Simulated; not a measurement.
# AlRh (Pm-3m): reference runs

Reference runs on AlRh: the cell as given and a disturbed copy.

All numbers are computed with an electronic-structure code; they aren't measurements. Logs are shortened: lines on timing, memory, paths and dates and some standing lists are left out, and cuts for length are marked.

**1. The structure**

It takes space group Pm-3m (No. 221, cubic). The conventional cell has a = 2.977 Å, b = 2.977 Å, c = 2.977 Å, α = 90.00°, β = 90.00°, γ = 90.00°. Rh (site symmetry m-3m) has 8 Al at 2.58 Å as nearest neighbours. Al (site symmetry m-3m) has 8 Rh at 2.58 Å as nearest neighbours.

The cell comes from a database or a generator and needn't be the stable form of this composition.

**2. Single point, PBEsol**

Input file input.yaml:

```yaml
crystal:
  lattice:
    - [2.97732247, 0.0, 0.0]
    - [0.0, 2.97732247, 0.0]
    - [0.0, 0.0, 2.97732247]
  atoms:
    - { symbol: Rh, position: [0.5, 0.5, 0.5] }
    - { symbol: Al, position: [0.0, 0.0, 0.0] }
kpoints:
  mp_grid: { grid: [9, 9, 9] }
scf:
  occupations: { method: fermi_dirac, width: 0.05 }
hamiltonian:
  xc: pbesol
  pseudopotentials: { kind: all_electron, lapw: { basis_error: 0.001 } }
output:
  forces: true
  stress: true
  eigenvalues: true
  populations: true
```

Potentials or basis: all-electron LAPW, scalar-relativistic.

On the command line:

```sh
$ dft run input.yaml --threads 1 --pin off --max-ram 3072MiB --backend cpu --events-out ev --progress --plain --runs-dir out
```

Standard output:

```text
Warning: RAYON_NUM_THREADS=1 ignored (pool sized by the plan → 1); use --threads N
Rh: projections on atomic orbitals take those of the free atom 1s2 2s2 2p6 3s2 3p6 3d10 4s2 4p6 4d8 5s1, of charge +0.00 (hamiltonian.pseudopotentials.projection_atoms)
Al: projections on atomic orbitals take those of the free atom 1s2 2s2 2p6 3s2 3p1, of charge +0.00 (hamiltonian.pseudopotentials.projection_atoms)
LAPW: plane waves up to 8.033 Å⁻¹, error target 1.0e-3 eV per atom; small_component_spin mean_spin; Al in spheres of 1.160 Å, 11 of its electrons in bands, Dirac shells []; Rh in spheres of 1.418 Å, 27 of its electrons in bands, Dirac shells [] (how accurate: hamiltonian.pseudopotentials.lapw.basis_error, Limitations)
Engine: dft, aarch64-unknown-linux-gnu
Pseudopotentials: kind: all_electron
Pseudopotential: Rh, LAPW, valence charge 27, lapw/all_electron/scalar/gaussian/Rh, Koelling and Harmon's equation, gaussian nucleus
Pseudopotential: Al, LAPW, valence charge 11, lapw/all_electron/scalar/gaussian/Al, Koelling and Harmon's equation, gaussian nucleus
Functional definition: PBEsol
  exchange = pbesol_x
  correlation = pbesol_c
Crystal: 2 atoms, lattice volume = 26.392 Å³
Basis set: ecut = 245.8714952282455 eV, 251 PW (Γ), exchange–correlation at level 2
Bands: 23, of which v1, the nominal top of the filled ones, is band 19 counted from 1 (18 counted from 0)
Symmetry: 48 space group operations
Space group: Pm-3m (ITA 221), of the structure as read, at distance tolerance 3.0e-5 Å
k-points: 35 of 729
Non-local potential: Rh, projectors of the file, none
Non-local potential: Al, projectors of the file, none
Initial density: superposition of atomic densities (chi_scale 0.1, normalization cell, long waves kept (reshape's long-wave potential 0.00 eV rms))
Initial wavefunctions: plane waves of lowest kinetic energy (no species holds an atomic orbital)
Functional: x = pbesol(κ = 0.804, μ = 0.12345679012345678), c = pbesol(β = 0.046)
iter 1 solved again at ethr=4.29e-4 eV; its pass at ethr=1.00e-1 eV (dr2=1.63e-1 eV) is discarded
SCF iter   1: F=—  HF=-136720.492629 eV  |F-HF|=—  |Δ(HF+E_count)|=         —  Δρ=3.09e-2  dr2=1.64e-1  ethr=4.29e-4  ⟨swp⟩=2.7  Hψ=5373  notcnv=0
preconditioner: auto → none  [metal: Δε(μ)=0.105 eV  Ē_g=9.165 eV  σ=0.050 eV  W_gap=0.46  n_scr=6 (ndim 8)  ℏωp=25.0 eV  f_vac=0.000  D(μ)=0.57/eV (n_scr^D=0)  sad-step TF]
SCF iter   2: F=—  HF=-136720.373162 eV  |F-HF|=—  |Δ(HF+E_count)|=   1.19e-1  Δρ=3.08e-2  dr2=4.08e-1  ethr=4.29e-4  ⟨swp⟩=3.0  Hψ=2654  notcnv=0
SCF iter   3: F=—  HF=-136719.943645 eV  |F-HF|=—  |Δ(HF+E_count)|=   4.30e-1  Δρ=8.98e-3  dr2=1.73e-2  ethr=4.29e-4  ⟨swp⟩=2.2  Hψ=2250  notcnv=0
iter 4 solved again at ethr=1.86e-7 eV; its pass at ethr=4.56e-5 eV (dr2=7.06e-5 eV) is discarded
SCF iter   4: F=—  HF=-136719.929513 eV  |F-HF|=—  |Δ(HF+E_count)|=         —  Δρ=6.40e-4  dr2=7.22e-5  ethr=1.86e-7  ⟨swp⟩=2.4  Hψ=4066  notcnv=0
the basis was enlarged: its passes take 673.7 KiB over the memory plan, 1 of 1 planned eigensolver slots
SCF iter   5: F=—  HF=-136719.929439 eV  |F-HF|=—  |Δ(HF+E_count)|=   7.40e-5  Δρ=1.86e-4  dr2=4.99e-6  ethr=1.86e-7  ⟨swp⟩=2.0  Hψ=2282  notcnv=0
SCF iter   6: F=—  HF=-136719.929441 eV  |F-HF|=—  |Δ(HF+E_count)|=   1.19e-6  Δρ=2.28e-5  dr2=8.20e-8  ethr=1.31e-8  ⟨swp⟩=2.0  Hψ=2282  notcnv=0
SCF iter   7: F=-136719.929441 eV  HF=-136719.929441 eV  |F-HF|=5.33e-9  |Δ(HF+E_count)|=   8.22e-8  Δρ=3.78e-6  dr2=3.22e-9  ethr=2.16e-10  ⟨swp⟩=2.0  Hψ=2282  notcnv=0
SCF 1 converged in 7 iterations: F = -136719.929441 eV  dr2 = 3.22e-9
SCF converged after 7 iterations
Free energy (F): -136719.929441 eV
Harris-Foulkes:  -136719.929441 eV  (|F-HF|=5.33e-9)
Internal energy: -136719.927062 eV  (E = F + TS)
E sigma→0 (E₀):  -136719.928251 eV
Entropy (-TS):   -0.002378 eV (-1.189 meV/atom)
Fermi energy:    19.229582 eV
--- Per-component energies (eV) ---
  E_band       = -3315.813206
  E_kinetic    = 142149.827693
  E_xc         = -4212.284763
  E_electrostatic = -274657.469992  (all electrons and nuclei)
  E_smearing   = -0.002378  (= −TS)
  E_closure    = 0.000000  (closes the sum)
  E_atoms      = -136705.516908  (free atoms, spherical and without spin; not in F)
  Σ components = -136719.929441   (vs F -136719.929441, Δ=0.00e0)
  Basis errors (estimates in eV, not in F): energy 2.8e-4 per atom: plane waves 2.4e-4 (1.2e-4 summed), levels above the bands 4.6e-63, relativity 1.0e-8, radial functions 4.1e-5, core shells 6.2e-8; eigenvalues (radial functions only) 2.2e-6; not estimated: angular momenta, meshes, grids; target (lapw.basis_error) 1.0e-3; muffin-tin radii Al 1.160 Å, Rh 1.418 Å
--- Forces (eV/Å), atoms counted from 1 ---
  atom   1  Rh     0.00000000     0.00000000    -0.00000000
  atom   2  Al     0.00000000     0.00000000    -0.00000000
  max |Σ_I F_I| component: 1.60e-30 eV/Å
--- Stress (GPa, compression-positive) ---
       -1.210270       0.000000       0.000000
        0.000000      -1.210270       0.000000
        0.000000       0.000000      -1.210270
  P = ⅓ Tr σ = -1.2103 GPa (-12.103 kbar)
--- Band table (eV; the first three rows and the last of 35) ---
  k-point 0: bands = ["-277.6449", "-277.6449", "-277.6094", "-277.6094", "-277.6094", "-83.5930", "-59.4809", "-45.2708", "-45.2708", "-45.2708", "-27.3660", "-27.3660", "-27.3660", "8.4393", "14.3045", "14.3045", "17.5926", "17.5926", "17.5926", "24.3277", "24.3277", "24.3277", "28.8924"]
  k-point 1: bands = ["-277.6449", "-277.6449", "-277.6094", "-277.6094", "-277.6094", "-83.5929", "-59.4797", "-45.2716", "-45.2707", "-45.2707", "-27.3837", "-27.3646", "-27.3646", "8.6725", "14.3772", "14.3804", "17.3659", "17.3659", "17.6165", "23.1600", "24.7458", "24.7458", "28.4955"]
  k-point 2: bands = ["-277.6449", "-277.6449", "-277.6094", "-277.6094", "-277.6094", "-83.5928", "-59.4766", "-45.2737", "-45.2705", "-45.2705", "-27.4284", "-27.3610", "-27.3610", "9.3492", "14.4656", "14.5703", "16.8677", "16.8677", "17.6776", "21.3065", "25.8194", "25.8194", "27.5710"]
  k-point 34: bands = ["-277.6449", "-277.6449", "-277.6094", "-277.6094", "-277.6094", "-83.5915", "-59.4509", "-45.2768", "-45.2767", "-45.2767", "-27.4797", "-27.4795", "-27.4795", "13.2943", "13.4980", "13.4980", "18.5135", "18.5135", "20.9527", "21.4410", "22.3302", "22.3302", "26.2789"]
--- Löwdin populations: 2 sites ---
  site symbol       q [e]
     0     Rh     44.8912
     1     Al     12.9956
  spilling = 0.001952 (of n_electrons = 58.000000)
```

Run time: 5.6 s. Hardware: 1 thread of Arm Neoverse V2, shared host; peak memory 0.28 GiB.

Results:

```
Free energy            : -136719.9294 eV
Pressure               : -1.2 GPa
Band gap on the k mesh : none (metal or under the smearing width)
```

**3. Single point, PBEsol (atoms moved at random, drawn with an rms of 0.05 Å)**

input.yaml: that of step 2 with these lines changed.

```diff
@@ -6,4 +6,4 @@
   atoms:
-    - { symbol: Rh, position: [0.5, 0.5, 0.5] }
-    - { symbol: Al, position: [0.0, 0.0, 0.0] }
+    - { symbol: Rh, position: [0.524449, 0.522781, 0.511015] }
+    - { symbol: Al, position: [-0.007224, 0.006391, 0.001555] }
 kpoints:
```

Potentials or basis: all-electron LAPW, scalar-relativistic.

On the command line:

```sh
$ dft run input.yaml --threads 1 --pin off --max-ram 3072MiB --backend cpu --events-out ev --progress --plain --runs-dir out
```

Standard output:

```text
Warning: RAYON_NUM_THREADS=1 ignored (pool sized by the plan → 1); use --threads N
Rh: projections on atomic orbitals take those of the free atom 1s2 2s2 2p6 3s2 3p6 3d10 4s2 4p6 4d8 5s1, of charge +0.00 (hamiltonian.pseudopotentials.projection_atoms)
Al: projections on atomic orbitals take those of the free atom 1s2 2s2 2p6 3s2 3p1, of charge +0.00 (hamiltonian.pseudopotentials.projection_atoms)
LAPW: plane waves up to 8.420 Å⁻¹, error target 1.0e-3 eV per atom; small_component_spin mean_spin; Al in spheres of 1.121 Å, 11 of its electrons in bands, Dirac shells []; Rh in spheres of 1.359 Å, 27 of its electrons in bands, Dirac shells [] (how accurate: hamiltonian.pseudopotentials.lapw.basis_error, Limitations)
[... 7 set-up lines as earlier in the session ...]
Crystal: 2 atoms, lattice volume = 26.392 Å³
Basis set: ecut = 270.14284644481245 eV, 251 PW (Γ), exchange–correlation at level 2
Bands: 23, of which v1, the nominal top of the filled ones, is band 19 counted from 1 (18 counted from 0)
Symmetry: 1 space group operations
Space group: P1 (ITA 1), of the structure as read, at distance tolerance 3.0e-5 Å
k-points: 365 of 729 (time reversal used)
[... 5 set-up lines as earlier in the session ...]
iter 1 solved again at ethr=7.41e-4 eV; its pass at ethr=1.00e-1 eV (dr2=2.82e-1 eV) is discarded
SCF iter   1: F=—  HF=-136720.454524 eV  |F-HF|=—  |Δ(HF+E_count)|=         —  Δρ=3.83e-2  dr2=2.83e-1  ethr=7.41e-4  ⟨swp⟩=2.5  Hψ=55309  notcnv=0
preconditioner: auto → none  [metal: Δε(μ)=0.087 eV  Ē_g=9.179 eV  σ=0.050 eV  W_gap=0.40  n_scr=6 (ndim 8)  ℏωp=25.0 eV  f_vac=0.000  D(μ)=0.57/eV (n_scr^D=0)  sad-step TF]
SCF iter   2: F=—  HF=-136720.278395 eV  |F-HF|=—  |Δ(HF+E_count)|=   1.76e-1  Δρ=3.04e-2  dr2=4.05e-1  ethr=7.41e-4  ⟨swp⟩=3.0  Hψ=26672  notcnv=0  defer=1
iter 3 solved again at ethr=5.53e-5 eV; its pass at ethr=7.41e-4 eV (dr2=2.10e-2 eV) is discarded
SCF iter   3: F=—  HF=-136719.904446 eV  |F-HF|=—  |Δ(HF+E_count)|=   3.74e-1  Δρ=1.02e-2  dr2=2.09e-2  ethr=5.53e-5  ⟨swp⟩=2.0  Hψ=40687  notcnv=0  defer=1
SCF iter   4: F=—  HF=-136719.890714 eV  |F-HF|=—  |Δ(HF+E_count)|=         —  Δρ=1.18e-3  dr2=3.15e-4  ethr=5.51e-5  ⟨swp⟩=2.0  Hψ=24716  notcnv=0
the basis was enlarged: its passes take 319.0 KiB over the memory plan, 1 of 1 planned eigensolver slots
SCF iter   5: F=—  HF=-136719.890578 eV  |F-HF|=—  |Δ(HF+E_count)|=   1.36e-4  Δρ=2.80e-4  dr2=1.58e-5  ethr=8.30e-7  ⟨swp⟩=2.3  Hψ=24017  notcnv=0
SCF iter   6: F=—  HF=-136719.890572 eV  |F-HF|=—  |Δ(HF+E_count)|=   5.40e-6  Δρ=4.70e-5  dr2=4.65e-7  ethr=4.16e-8  ⟨swp⟩=2.0  Hψ=23826  notcnv=0
SCF iter   7: F=—  HF=-136719.890572 eV  |F-HF|=—  |Δ(HF+E_count)|=   2.06e-8  Δρ=9.60e-6  dr2=1.71e-8  ethr=1.22e-9  ⟨swp⟩=2.2  Hψ=23910  notcnv=0
SCF iter   8: F=-136719.890572 eV  HF=-136719.890572 eV  |F-HF|=5.82e-11  |Δ(HF+E_count)|=   1.14e-8  Δρ=1.13e-6  dr2=1.38e-10  ethr=4.49e-11  ⟨swp⟩=2.3  Hψ=24007  notcnv=0
SCF 1 converged in 8 iterations: F = -136719.890572 eV  dr2 = 1.38e-10
SCF converged after 8 iterations
Free energy (F): -136719.890572 eV
Harris-Foulkes:  -136719.890572 eV  (|F-HF|=5.82e-11)
Internal energy: -136719.888219 eV  (E = F + TS)
E sigma→0 (E₀):  -136719.889396 eV
Entropy (-TS):   -0.002353 eV (-1.177 meV/atom)
Fermi energy:    19.226805 eV
--- Per-component energies (eV) ---
  E_band       = -3315.883006
  E_kinetic    = 142150.223493
  E_xc         = -4212.353103
  E_electrostatic = -274657.758609  (all electrons and nuclei)
  E_smearing   = -0.002353  (= −TS)
  E_closure    = 0.000000  (closes the sum)
  E_atoms      = -136705.516908  (free atoms, spherical and without spin; not in F)
  Σ components = -136719.890572   (vs F -136719.890572, Δ=0.00e0)
  Basis errors (estimates in eV, not in F): energy 3.1e-4 per atom: plane waves 2.6e-4 (1.4e-4 summed), levels above the bands 1.9e-63, relativity 1.5e-8, radial functions 4.2e-5, core shells 2.3e-7; eigenvalues (radial functions only) 1.2e-6; not estimated: angular momenta, meshes, grids; target (lapw.basis_error) 1.0e-3; muffin-tin radii Al 1.121 Å, Rh 1.359 Å
--- Forces (eV/Å), atoms counted from 1 ---
  atom   1  Rh    -0.60885156    -0.32205244    -0.18690577
  atom   2  Al     0.60885582     0.32205567     0.18690780
  max |Σ_I F_I| component: 4.26e-6 eV/Å
--- Stress (GPa, compression-positive) ---
       -0.525687       0.725965       0.421426
        0.725965      -0.239545       0.223221
        0.421426       0.223221      -0.165939
  P = ⅓ Tr σ = -0.3104 GPa (-3.104 kbar)
--- Band table (eV; the first three rows and the last of 365) ---
  k-point 0: bands = ["-277.6457", "-277.6442", "-277.6105", "-277.6089", "-277.6087", "-83.5854", "-59.4847", "-45.2644", "-45.2626", "-45.2625", "-27.3750", "-27.3721", "-27.3664", "8.4425", "14.2848", "14.2931", "17.5617", "17.5867", "17.5898", "24.3330", "24.3386", "24.3648", "28.9042"]
  k-point 1: bands = ["-277.6457", "-277.6442", "-277.6105", "-277.6089", "-277.6087", "-83.5854", "-59.4835", "-45.2644", "-45.2633", "-45.2625", "-27.3913", "-27.3721", "-27.3651", "8.6759", "14.3601", "14.3671", "17.3377", "17.3627", "17.6095", "23.1551", "24.7534", "24.8004", "28.5070"]
  k-point 2: bands = ["-277.6457", "-277.6442", "-277.6105", "-277.6089", "-277.6087", "-83.5852", "-59.4804", "-45.2657", "-45.2639", "-45.2623", "-27.4359", "-27.3686", "-27.3616", "9.3530", "14.4514", "14.5564", "16.8431", "16.8648", "17.6690", "21.3024", "25.8309", "25.8663", "27.5787"]
  k-point 364: bands = ["-277.6457", "-277.6442", "-277.6105", "-277.6089", "-277.6087", "-83.5848", "-59.4723", "-45.2708", "-45.2631", "-45.2626", "-27.5094", "-27.3778", "-27.3753", "11.9875", "13.2699", "15.1667", "15.7307", "16.6104", "17.3732", "19.6626", "25.9274", "27.4643", "28.6430"]
--- Löwdin populations: 2 sites ---
  site symbol       q [e]
     0     Rh     44.8933
     1     Al     12.9935
  spilling = 0.001953 (of n_electrons = 58.000000)
```

populations.tsv:

```text
# site	symbol	l	j	q
# orbitals = lowdin
# n_electrons = 58.000000
# spilling = 0.001953
# projection_atom_Rh: 1s2 2s2 2p6 3s2 3p6 3d10 4s2 4p6 4d8 5s1
# projection_atom_Al: 1s2 2s2 2p6 3s2 3p1
0	Rh	0_1S	-	1.999993
0	Rh	0_2S	-	1.999684
0	Rh	0_3S	-	1.994852
0	Rh	0_4S	-	1.925410
0	Rh	0_5S	-	0.488514
0	Rh	1_2P	-	5.999999
0	Rh	1_3P	-	5.999881
0	Rh	1_4P	-	5.985397
0	Rh	2_3D	-	9.999981
0	Rh	2_4D	-	8.499568
1	Al	0_1S	-	1.999797
1	Al	0_2S	-	1.982985
1	Al	0_3S	-	0.846158
1	Al	1_2P	-	5.994655
1	Al	1_3P	-	2.169865
```

Wall time 83 s (1 thread of Arm Neoverse V2, shared host); peak memory 0.71 GiB.

What came out:

| Item | Value |
| --- | --- |
| Free energy | -136719.8906 eV |
| Pressure | -0.3 GPa |
| Largest force | 0.714 eV/Å |
| Band gap on the k mesh | none (metal or under the smearing width) |

Forces on the atoms (eV/Å):
```
Rh  -0.609 -0.322 -0.187
Al   0.609  0.322  0.187
```
